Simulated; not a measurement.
# TaP (I4_1md) in the unnamed code: band structure with HSE06

Aim: the band structure of TaP with HSE06.

All numbers are computed with the unnamed code; they aren't measurements. Logs are shortened: lines on timing, memory, paths and dates and some standing lists are left out, and cuts for length are marked.

## Step 1: The structure

The structure is tetragonal, space group I4_1md (No. 109). The conventional cell has a = 3.325 Å, b = 3.325 Å, c = 11.401 Å, α = 90.00°, β = 90.00°, γ = 90.00°. Around Ta (site symmetry 2mm) lie 6 P at 2.53 to 2.54 Å. P (site symmetry 2mm) has 6 Ta at 2.53 to 2.54 Å as nearest neighbours.

The cell is a database's computed one.

## Step 2: Band structure, HSE06

input reads:

```
crystal:
  lattice:
    - [-1.6624996, 1.6624996, 5.70069652]
    - [1.6624996, -1.6624996, 5.70069652]
    - [1.6624996, 1.6624996, -5.70069652]
  atoms:
    - { symbol: Ta, position: [0.74958442, 0.74958442, 0.0] }
    - { symbol: Ta, position: [0.49958442, 0.99958442, 0.5] }
    - { symbol: P, position: [0.16641757, 0.16641757, 0.0] }
    - { symbol: P, position: [0.91641757, 0.41641757, 0.5] }
hamiltonian:
  xc: hse06
  pseudopotentials: { kind: paw }
kpoints:
  mp_grid: { grid: [8, 8, 8] }
  band_path:
    path:
      - [[0.0, 0.0, 0.0], [-0.5, 0.5, 0.0], [-0.5, 0.5, -0.0425243085], [-0.2712621542, 0.2712621542, -0.2712621542], [0.0, 0.0, 0.0], [0.5, 0.5, -0.5], [0.2712621542, 0.7287378458, -0.7287378458], [0.0, 0.5, -0.5], [-0.25, 0.75, -0.25], [0.0425243085, 0.9574756915, -0.5], [0.5, 0.5, -0.5]]
      - [[-0.5, 0.5, 0.0], [-0.25, 0.75, -0.25]]
    npoints: 4
scf:
  occupations: { method: fermi_dirac, width: 0.05 }
  n_extra_bands: 10
output:
  forces: true
  stress: true
  eigenvalues: true
  fatbands: false
```

Potentials or basis: unnamed-code PAW.

Log:

```text
Warning: output.stress: scf.convergence.dr2_threshold = 1e-7 eV (the SCF's general default) is looser than the 4e-10 eV advised for a printed stress (1e-10 eV for each atom of the cell: 4). What an SCF threshold leaves in a stress goes as its square root, and in the free energy as the threshold itself, and one threshold admits the most on a small cell: of the crystals measured, under no hybrid functional and no lock of the moments, on runs that ended without the residual-converged pass, on stresses that held no estimate of that error, the worst erred by over 100 MPa in a component at 1e-7 eV an atom and by under 5 at 1e-10. Set scf.convergence.dr2_threshold to 4e-10 eV or tighter. The threshold is an SCF's pass mark: one that does not reach it within its budget of iterations ends unconverged, or closes short of it on a stop that the run arms, and scf.convergence.dr2_threshold's page says what that costs each kind of run
Warning: output.stress: scf.exx.energy_threshold = 1e-6 eV is looser than the 4e-8 eV advised for a stress under a hybrid functional (1e-8 eV for each atom of the cell: 4). Every SCF of the exchange loop can meet its threshold on dr2 while the loop round them stops early: no threshold on dr2 bounds what that leaves in the stress. Set scf.exx.energy_threshold to 4e-8 eV or tighter. The threshold is the loop's pass mark: a loop that does not reach it within its budget of cycles ends unconverged, and scf.exx.energy_threshold's page has the law
basis.fft_grid_basis auto: the FFT boxes are laid along the combinations [[1, 0, 1], [0, 1, 1], [0, 0, 1]] of the cell's own vectors, 3.325, 3.325 and 6.167 Å long. The dense box has 24×24×45 points. Along the cell's own vectors, as sized, it would have 45×45×45, 3.52 times as many. Of the 8 symmetry operations that the crystal satisfies within crystal.symmetry.tolerance (time reversal apart; of a slab, those that keep its plane) the dense box along the cell's own vectors carries 8, and the one as laid loses 6 of those. basis.fft_grid_basis: typed keeps the cell's own vectors: state it where this run's energies or levels are differenced outside the engine with another run's, or held beside a run that keeps those vectors.
scf.n_extra_bands = 10 over 18 filled bands (N_el = 36.0): the run solves 28 bands
GPUs: using 1 of 1 available (devices: 1).
Engine: dft, x86_64-unknown-linux-gnu
Pseudopotentials: kind: paw
Pseudopotential: Ta, paw, valence charge 13, recommended cutoff 420 eV (normal), Ta.paw
Pseudopotential: P, paw, valence charge 5, recommended cutoff 420 eV (normal), P.paw
Functional definition: HSE06
  parameter a = 0.25
  parameter omega = 0.11/bohr
  exchange = pbe_x - a*pbe_x_sr(omega) + a*exact_x_sr(omega)
  correlation = pbe_c
device memory: the entry about to start is reckoned to put 1.5 GiB on a device that reports 64.1 GiB free (of which the cap on the GPU budget leaves the run 18.0 GiB)
GPU FFT provider: cuFFT
GPU libraries: cuBLAS 13.8.2, cuFFT 12.4.0, cuSOLVER 12.3.4
Crystal: 4 atoms, lattice volume = 63.025 Å³
Basis set: ecut = 420 eV, 1215 PW (Γ), FFT grids on a1+a3, a2+a3, a3, exchange–correlation on 48×48×90 points (8 copies of the dense FFT grid, shifted against one another)
Bands: 28, of which v1, the nominal top of the filled ones, is band 18 counted from 1 (17 counted from 0)
Symmetry: 8 space group operations
Space group: I41md (ITA 109), of the structure as read, at distance tolerance 4.0e-5 Å
k-points: 59 of 512 (time reversal used)
Non-local potential: Ta, projectors of the file, l = 0: 3, l = 1: 2, l = 2: 2, l = 3: 1
Non-local potential: P, projectors of the file, l = 0: 2, l = 1: 2, l = 2: 2
PAW form: soft (Blöchl's): semilocal exchange-correlation on the pseudo side does not see the compensation charge
PAW frozen core: Ta, regenerated for the run's functional, and the local potential with it (the file was generated under x = pbe(κ = 0.804, μ = 0.2195149727645171), c = pbe(β = 0.06672455060314922))
PAW frozen core: P, regenerated for the run's functional, and the local potential with it (the file was generated under x = pbe(κ = 0.804, μ = 0.2195149727645171), c = pbe(β = 0.06672455060314922))
PAW one-centre angular grid: Ta, 590 points (default); XC on 64 Gauss nodes
PAW one-centre angular grid: P, 110 points (default); XC on 64 Gauss nodes
Initial density: superposition of atomic densities (neutral atoms: chi_scale 0, normalization atom), corrected by the library's trained network
Initial wavefunctions: pseudopotential atomic-orbital guess
GPU buffer pool allocated for 25920 grid points (all kernels)
GPU transforms: local potential and band sums: pruned to the plane-wave sphere, on 24×24×45
Functional: x = pbe(κ = 0.804, μ = 0.2195149727645171), c = pbe(β = 0.06672455060314922), warm-up for x = pbe(κ = 0.804, μ = 0.2195149727645171) + 0.25 (exact − pbe) at short range (hse, ω = 0.20786987370883472 Å⁻¹), c = pbe(β = 0.06672455060314922); HSE06 as pw.x's `hse` composes it (authors' and Libxc's form: `xc: wpbeh`)
SCF iter   1: F=—  HF=-21379.693566 eV  |F-HF|=—  |Δ(HF+E_count)|=         —  Δρ=1.08e-2  dr2=9.22e-2  ethr=1.77e-3  ⟨swp⟩=7.8  Hψ=7128  notcnv=0
preconditioner: auto → Kerker (q_TF=auto, 2.485 Å⁻¹)  [metal: Δε(μ)=0.003 eV  Ē_g=9.293 eV  σ=0.050 eV  W_gap=0.02  n_scr=12 (ndim 8)  ℏωp=20.9 eV  f_vac=0.000  D(μ)=0.74/eV (n_scr^D=2)]
SCF iter   2: F=—  HF=-21379.678088 eV  |F-HF|=—  |Δ(HF+E_count)|=   1.55e-2  Δρ=6.40e-3  dr2=3.30e-2  ethr=2.56e-4  ⟨swp⟩=3.6  Hψ=3422  notcnv=0  defer=37
iter 3 solved again at ethr=4.90e-7 eV; its pass at ethr=9.17e-5 eV (dr2=1.77e-4 eV) is discarded
SCF iter   3: F=—  HF=-21379.670705 eV  |F-HF|=—  |Δ(HF+E_count)|=   7.38e-3  Δρ=7.75e-4  dr2=1.94e-4  ethr=4.90e-7  ⟨swp⟩=3.0  Hψ=7738  notcnv=0
SCF iter   4: F=—  HF=-21379.670665 eV  |F-HF|=—  |Δ(HF+E_count)|=   4.02e-5  Δρ=2.54e-4  dr2=5.58e-5  ethr=4.90e-7  ⟨swp⟩=3.0  Hψ=3720  notcnv=0
SCF iter   5: F=—  HF=-21379.670645 eV  |F-HF|=—  |Δ(HF+E_count)|=   1.91e-5  Δρ=4.56e-5  dr2=1.46e-6  ethr=1.55e-7  ⟨swp⟩=3.0  Hψ=2973  notcnv=0
SCF iter   6: F=—  HF=-21379.670645 eV  |F-HF|=—  |Δ(HF+E_count)|=   1.47e-7  Δρ=8.20e-6  dr2=2.72e-8  ethr=4.06e-9  ⟨swp⟩=3.0  Hψ=3683  notcnv=0
SCF iter   7: F=—  HF=-21379.670645 eV  |F-HF|=—  |Δ(HF+E_count)|=   3.73e-9  Δρ=2.01e-6  dr2=3.06e-9  ethr=7.55e-11  ⟨swp⟩=2.9  Hψ=2867  notcnv=0
SCF iter   8: F=-21379.670645 eV  HF=-21379.670645 eV  |F-HF|=1.09e-11  |Δ(HF+E_count)|=  5.31e-10  Δρ=4.07e-7  dr2=5.05e-11  ethr=8.50e-12  ⟨swp⟩=3.0  Hψ=3249  notcnv=0
SCF 1 converged in 8 iterations: F = -21379.670645 eV  dr2 = 5.05e-11
device memory: the entry about to start is reckoned to put 2.0 GiB (of the 2.1 GiB reckoned in all, the device holds 0.1 GiB already) on a device that reports 56.9 GiB free (of which the cap on the GPU budget leaves the run 17.9 GiB)
GPU FFT provider: cuFFT
GPU libraries: cuBLAS 13.8.2, cuFFT 12.4.0, cuSOLVER 12.3.4
Initial density: handed on by an earlier stage of this run
Initial wavefunctions: those handed on with the density
GPU buffer pool allocated for 25920 grid points (all kernels)
GPU transforms: local potential and band sums: pruned to the plane-wave sphere, on 24×24×45
Functional: x = pbe(κ = 0.804, μ = 0.2195149727645171) + 0.25 (exact − pbe) at short range (hse, ω = 0.20786987370883472 Å⁻¹), c = pbe(β = 0.06672455060314922); HSE06 as pw.x's `hse` composes it (authors' and Libxc's form: `xc: wpbeh`)
Exchange kernel: α = 0.2500, screened, ω = 0.2079 Å⁻¹, Wigner–Seitz truncation, v(0) = 1046.9127 eV·Å³, q-mesh 8×8×8, nearest image of the exchange supercell L = 26.60 Å, pair-density grid 24×24×40, without the augmentation charges, whose exchange is taken in its separable form by FFT convolution over the k-point mesh (the finest that the files' search goes to), smooth part of the exact exchange by density-matrix convolution in up to 12.16 GiB of GPU memory as planned if the GPU has room (build and FFT work areas not counted)
Frozen-core exchange: fock
iter 1 solved again at ethr=8.29e-5 eV; its pass at ethr=1.00e-1 eV (dr2=2.98e-2 eV) is discarded
SCF iter   1: F=—  HF=-21382.136547 eV  |F-HF|=—  |Δ(HF+E_count)|=         —  Δρ=6.27e-3  dr2=3.82e-2  ethr=8.29e-5  ⟨swp⟩=4.4  Hψ=7899  notcnv=0
preconditioner: auto → Kerker (q_TF=auto, 2.485 Å⁻¹)  [metal: Δε(μ)=0.038 eV  Ē_g=10.593 eV  σ=0.050 eV  W_gap=0.19  n_scr=12 (ndim 8)  ℏωp=20.9 eV  f_vac=0.000  D(μ)=0.61/eV (n_scr^D=2)]
SCF iter   2: F=—  HF=-21382.125142 eV  |F-HF|=—  |Δ(HF+E_count)|=   1.14e-2  Δρ=3.39e-3  dr2=1.28e-2  ethr=8.29e-5  ⟨swp⟩=3.0  Hψ=3341  notcnv=0
SCF iter   3: F=—  HF=-21382.121214 eV  |F-HF|=—  |Δ(HF+E_count)|=   3.93e-3  Δρ=5.70e-4  dr2=9.25e-4  ethr=2.58e-5  ⟨swp⟩=3.0  Hψ=4106  notcnv=0
SCF iter   4: F=—  HF=-21382.128124 eV  |F-HF|=—  |Δ(HF+E_count)|=   6.91e-3  Δρ=7.36e-4  dr2=4.49e-4  ethr=6.13e-7  ⟨swp⟩=4.1  Hψ=4403  notcnv=0
SCF iter   5: F=—  HF=-21382.127948 eV  |F-HF|=—  |Δ(HF+E_count)|=   1.76e-4  Δρ=1.04e-4  dr2=2.41e-5  ethr=6.13e-7  ⟨swp⟩=3.0  Hψ=3427  notcnv=0
SCF iter   6: F=—  HF=-21382.128082 eV  |F-HF|=—  |Δ(HF+E_count)|=   1.34e-4  Δρ=1.24e-4  dr2=1.07e-5  ethr=1.64e-8  ⟨swp⟩=4.6  Hψ=5478  notcnv=0
SCF iter   7: F=-21382.128078 eV  HF=-21382.128079 eV  |F-HF|=6.67e-8  |Δ(HF+E_count)|=   3.49e-6  Δρ=1.28e-5  dr2=7.03e-7  ethr=1.64e-8  ⟨swp⟩=3.0  Hψ=3221  notcnv=0
SCF 2 stopped early in 7 iterations: F = -21382.128078 eV  dr2 = 7.03e-7
  Residual-converged pass: ⟨swp⟩=4.0  Hψ=3971  notcnv=0  max |occ|·‖R‖ = 6.6e-6 eV (tolerance 6.7e-6 eV)  dr2=7.09e-7  dr2_onsite=6.06e-9  max |Δocc| = 6.9e-10
hybrid outer 1: dexx = +7.867e-3 eV, tail = 1.41e-5 eV
GPU FFT provider: cuFFT
GPU libraries: cuBLAS 13.8.2, cuFFT 12.4.0, cuSOLVER 12.3.4
GPU buffer pool allocated for 25920 grid points (all kernels)
GPU transforms: local potential and band sums: pruned to the plane-wave sphere, on 24×24×45
Exchange kernel: α = 0.2500, screened, ω = 0.2079 Å⁻¹, Wigner–Seitz truncation, v(0) = 1046.9127 eV·Å³, q-mesh 8×8×8, nearest image of the exchange supercell L = 26.60 Å, pair-density grid 24×24×40, without the augmentation charges, whose exchange is taken in its separable form by FFT convolution over the k-point mesh (the finest that the files' search goes to), smooth part of the exact exchange by density-matrix convolution in up to 12.16 GiB of GPU memory as planned if the GPU has room (build and FFT work areas not counted)
Frozen-core exchange: fock
SCF iter   1: F=—  HF=-21382.128101 eV  |F-HF|=—  |Δ(HF+E_count)|=         —  Δρ=7.74e-5  dr2=1.71e-6  ethr=1.96e-7  ⟨swp⟩=4.8  Hψ=4485  notcnv=0
preconditioner: auto → Kerker (q_TF=auto, 2.485 Å⁻¹)  [metal: Δε(μ)=0.038 eV  Ē_g=10.556 eV  σ=0.050 eV  W_gap=0.19  n_scr=12 (ndim 8)  ℏωp=20.9 eV  f_vac=0.000  D(μ)=0.62/eV (n_scr^D=2)]
SCF iter   2: F=—  HF=-21382.128101 eV  |F-HF|=—  |Δ(HF+E_count)|=   7.25e-7  Δρ=1.82e-5  dr2=1.97e-7  ethr=3.97e-9  ⟨swp⟩=3.0  Hψ=3224  notcnv=0
SCF iter   3: F=—  HF=-21382.128101 eV  |F-HF|=—  |Δ(HF+E_count)|=   5.28e-7  Δρ=5.92e-6  dr2=3.18e-8  ethr=2.48e-10  ⟨swp⟩=4.6  Hψ=3714  notcnv=0  defer=8
SCF iter   4: F=—  HF=-21382.128101 eV  |F-HF|=—  |Δ(HF+E_count)|=   6.73e-9  Δρ=1.45e-6  dr2=2.47e-9  ethr=6.26e-11  ⟨swp⟩=3.4  Hψ=3219  notcnv=0
SCF iter   5: F=—  HF=-21382.128101 eV  |F-HF|=—  |Δ(HF+E_count)|=   1.24e-8  Δρ=9.99e-7  dr2=4.70e-10  ethr=3.11e-12  ⟨swp⟩=5.1  Hψ=4688  notcnv=0  defer=10
SCF iter   6: F=-21382.128101 eV  HF=-21382.128101 eV  |F-HF|=5.46e-11  |Δ(HF+E_count)|=   2.05e-9  Δρ=4.40e-7  dr2=1.06e-10  ethr=1.00e-12  ⟨swp⟩=2.9  Hψ=2843  notcnv=0
SCF 3 converged in 6 iterations: F = -21382.128101 eV  dr2 = 1.06e-10
  Residual-converged pass: ⟨swp⟩=3.0  Hψ=3291  notcnv=0  max |occ|·‖R‖ = 2.4e-7 eV (tolerance 2.7e-7 eV)  dr2=1.08e-10  dr2_onsite=1.51e-12  max |Δocc| = 5.6e-13
hybrid outer 2: dexx = +4.762e-7 eV, tail = 9.88e-9 eV, Δε = 1.02e-3 eV (about 2.43e-5 eV left of the loop's levels), ΔF = 2.38e-4 eV/Å (tail 8.00e-5)
device memory: the entry about to start is reckoned to put 0.5 GiB on a device that reports 70.3 GiB free (of which the cap on the GPU budget leaves the run 18.0 GiB)
NSCF: frozen V_eff on 46 k-points, pencils in batches of 32, up to order 124
hybrid SCF converged: 2 outer / 13 inner (+8 warm-up), last move |dexx| = 4.76e-7 eV, tail = 9.88e-9 eV
Stability not checked: this state was not tested for a lower state beside it, because the functional holds exact exchange (a hybrid, or Hartree-Fock), whose exchange loop this test does not read (fock_operator; see scf.lower_state_search)
Free energy (F): -21382.128101 eV
Frozen-core exchange: fock
Harris-Foulkes:  -21382.128101 eV  (|F-HF|=5.46e-11)
Internal energy: -21382.123113 eV  (E = F + TS)
E sigma→0 (E₀):  -21382.125607 eV
Entropy (-TS):   -0.004988 eV (-1.247 meV/atom)
Fermi energy:    16.115157 eV
--- Per-component energies (eV) ---
  E_band       = -271.713225
  E_kinetic    = 875.823388
  E_local      = -1394.719549  (includes V_loc(G=0)·N_el)
  E_nonlocal   = 99.596243
  E_hartree    = 492.399884
  E_xc         = -452.193671
  E_vxc        = -427.251033  (∫ρ·V_xc dr)
  E_exx        = -88.853642  (= α·E_x^exact, valence–valence)
  E_paw        = -17956.146851  (= ΣΔE_a)
  E_vpaw       = -232.254905  (= ΣTr[D̂ρ^β])
  E_aug_tail   = 0.000315  (compensation charges beyond the density's cutoff)
  E_ewald      = -2951.171955
  E_core_change = -6.857276  (= ΣΔE_core)
  E_smearing   = -0.004988  (= −TS)
  E_closure    = -0.000000  (closes the sum)
  Σ components = -21382.128101   (vs F -21382.128101, Δ=0.00e0)
--- Forces (eV/Å), atoms counted from 1 ---
  atom   1  Ta    -0.00000000     0.00000000     0.00427507
  atom   2  Ta     0.00000000     0.00000000     0.00427507
  atom   3  P     -0.00000000     0.00000000    -0.00429027
  atom   4  P      0.00000000    -0.00000000    -0.00429027
  max |Σ_I F_I| component: 3.04e-5 eV/Å
--- Stress (GPa, compression-positive) ---
       -2.462929       0.000000      -0.000000
        0.000000      -2.462929      -0.000000
       -0.000000      -0.000000      -1.829193
  P = ⅓ Tr σ = -2.2517 GPa (-22.517 kbar)
--- Band table (eV; the first three rows and the last of 59) ---
  k-point 0: bands = ["-55.8762", "-55.8558", "-21.2283", "-21.0191", "-21.0191", "-20.8706", "-20.8706", "-20.8148", "0.5424", "3.6399", "7.9032", "12.0679", "13.0063", "13.0063", "13.0907", "13.6542", "13.9993", "13.9993", "17.3961", "18.4394", "18.9922", "19.5693", "19.8489", "19.8489", "20.9392", "20.9392", "21.7787", "22.7204"]
  k-point 1: bands = ["-55.8727", "-55.8538", "-21.2077", "-21.0617", "-21.0522", "-20.9136", "-20.9031", "-20.8116", "1.0506", "3.8318", "8.2011", "11.2883", "12.2890", "12.3859", "12.4526", "13.5475", "14.5031", "14.6970", "16.6396", "17.1678", "18.9091", "19.5559", "20.3636", "20.7429", "20.9990", "21.8050", "23.2566", "24.6555"]
  k-point 2: bands = ["-55.8639", "-55.8493", "-21.1893", "-21.1577", "-21.0979", "-21.0024", "-20.9741", "-20.8231", "2.3217", "4.1034", "9.2175", "9.6652", "10.5680", "11.5850", "11.6126", "13.3948", "14.8473", "15.1821", "16.2906", "17.3974", "18.4752", "20.4487", "21.0926", "21.4543", "21.5857", "23.1951", "23.8941", "24.3104"]
  k-point 58: bands = ["-55.8660", "-55.8660", "-21.0291", "-21.0291", "-21.0252", "-21.0252", "-20.8605", "-20.8605", "1.7631", "1.7631", "10.6324", "10.6324", "12.4820", "12.4820", "12.5108", "12.5108", "14.7640", "14.7640", "17.8730", "17.8730", "19.3376", "19.3376", "20.2418", "20.2418", "21.3271", "21.3271", "23.2089", "23.2089"]
```

Wall time 4.5 min (1 × NVIDIA H100 80GB HBM3 with 2 threads of AMD EPYC 7R13 (Zen 3), shared host); peak memory 6.5 GiB.

What came out:

```
Free energy            : -21382.1281 eV
Pressure               : -2.3 GPa
Largest force          : 0.004 eV/Å
Band gap on the k mesh : none (metal or under the smearing width)
```

Forces in eV/Å, atoms in the order of the input:
```
Ta   0.000  0.000  0.004
Ta   0.000  0.000  0.004
P    0.000  0.000 -0.004
P    0.000  0.000 -0.004
```

Stress tensor (GPa, compression positive):
```
-2.46  0.00  0.00
 0.00 -2.46  0.00
 0.00  0.00 -1.83
```

Levels at the corners of the path, in eV from the Fermi level:
```
point  band 15  band 16  band 17  band 18  band 19  band 20  band 21  band 22
    Γ    -3.02    -2.46    -2.12    -2.12     1.28     2.32     2.88     3.45
    X    -4.02    -4.02    -1.52    -1.52     3.95     3.95     4.19     4.19
    Y    -3.99    -3.99    -1.54    -1.54     3.67     3.67     4.05     4.05
    S    -3.17    -3.12    -2.37    -0.12    -0.08     2.27     2.84     3.44
    Γ    -3.02    -2.46    -2.12    -2.12     1.28     2.32     2.88     3.45
    Z    -3.60    -3.60    -1.35    -1.35     1.76     1.76     3.22     3.22
   S1    -3.17    -3.12    -2.37    -0.12    -0.08     2.27     2.84     3.44
    N    -3.14    -3.02    -2.18    -0.49     0.19     1.76     2.90     3.48
    P    -4.04    -4.04    -1.52    -1.52     3.95     3.95     4.20     4.20
   Y1    -3.99    -3.99    -1.54    -1.54     3.67     3.67     4.05     4.05
    Z    -3.60    -3.60    -1.35    -1.35     1.76     1.76     3.22     3.22
    X    -4.02    -4.02    -1.52    -1.52     3.95     3.95     4.19     4.19
    P    -4.04    -4.04    -1.52    -1.52     3.95     3.95     4.20     4.20
```

Caveat: spin-orbit coupling is left out, which moves the levels of the heavy elements; the PAW data sets come from PBE, with cores solved anew for the run's functional, which leaves a small shift of forces and pressure; the thresholds are loose for stress.
